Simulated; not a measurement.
MgTiS2, space group P-3m1, a scan of the Hubbard U

With the program through its Python package.

`mgtis2.cif`
```cif
data_MgTiS2
_cell_length_a 3.488829
_cell_length_b 3.488829
_cell_length_c 6.246686
_cell_angle_alpha 90.00000
_cell_angle_beta 90.00000
_cell_angle_gamma 120.00000
_symmetry_space_group_name_H-M 'P 1'
_symmetry_Int_Tables_number 1
loop_
_symmetry_equiv_pos_as_xyz
'x, y, z'
loop_
_atom_site_label
_atom_site_type_symbol
_atom_site_fract_x
_atom_site_fract_y
_atom_site_fract_z
Mg1 Mg    0.000000    0.000000    0.500000
Ti2 Ti    0.000000    0.000000    0.000000
S3 S    0.333333    0.666667    0.245075
S4 S    0.666667    0.333333    0.754925
```

At the Python prompt:
```pycon
>>> import dft as az
>>> from ase.io import read
>>> import numpy as np
>>> def count_gap(report):
...     # lowest empty less highest filled band, counting bands; zero where they overlap
...     return max(report.get("gap_by_band_count_ev") or 0.0, 0.0)
...
>>> atoms = read("mgtis2.cif")
>>> structure = az.Crystal.from_ase(atoms)
>>> calc = (
...     structure.calculation()
...     .functional("pbe")
...     .kpoints(7, 7, 4)
...     .occupations("Fermi-Dirac", width=0.1)
...     .scf(tolerance=1e-08)
...     .band_table()
... )
>>> rows = []
>>> for u in [2.0, 4.0, 6.0, 8.0]:
...     rep = calc.hubbard("Ti", "d", u_eff=u).run(threads=1).report
...     shell = rep["hubbard"]["n_scf"]
...     rows.append((u, count_gap(rep), sum(shell) / len(shell), rep["n_iterations"]))
...
DeckWarning: the atoms were moved onto the symmetric positions of the space group found under crystal.symmetry.tolerance 1.0e-5 (fractional; no operation is sought that the atoms, as they stand in a round, miss by more than twice it, and no atom is moved by as much as it), and the run uses the moved positions. Before [...]
DeckWarning: basis.ecutwfc = 420 eV, auto-derived from the records' recommended cutoffs: set by Mg (normal level)
>>> lines = [",".join(["U_eff eV", "gap by band count eV", "Ti d occupation (projector)", "iterations"])] + [",".join(f"{v:.4f}" if isinstance(v, float) else str(v) for v in row) for row in rows]
>>> print("\n".join(lines))
U_eff eV,gap by band count eV,Ti d occupation (projector),iterations
2.0000,0.0000,2.9673,11
4.0000,0.9484,2.8515,45
6.0000,2.1837,2.7455,13
8.0000,3.0920,2.6532,15
>>> with open("plus_u.csv", "w") as handle:
...     handle.write("\n".join(lines) + "\n")
...
165
>>> print("eigenvalues of the first occupation matrix at the last U, by spin:")
eigenvalues of the first occupation matrix at the last U, by spin:
>>> for channel in rep["hubbard"]["n_eig"][0]:
...     print("  ", " ".join(f"{n:.3f}" for n in channel))
...
   0.045 0.045 0.141 0.141 0.954
```

Reading the output:
- No spin polarisation was allowed.
- A gap by band count of zero or less means overlapping bands, a metal.
- A Hubbard U without spin forces both spins into the same orbitals, which can open a gap or pick a state that a spin-polarised run wouldn't.
- The structure comes from a database of computed cells and needn't be a stable or known phase.
- Gaps and levels are Kohn-Sham values on a finite set of k-points.
- Warnings are shown shortened and without file and line.
- Shell occupations and the effect of U depend on the projectors; a run with no .spin step is spin-unpolarised, and each U may end in a state that isn't the lowest.
- Run time: 46 s on 1 thread of Arm Neoverse V2 (shared host), peak memory 0.53 GiB.

(Lines on the test bed's own set-up are left out of the output.)
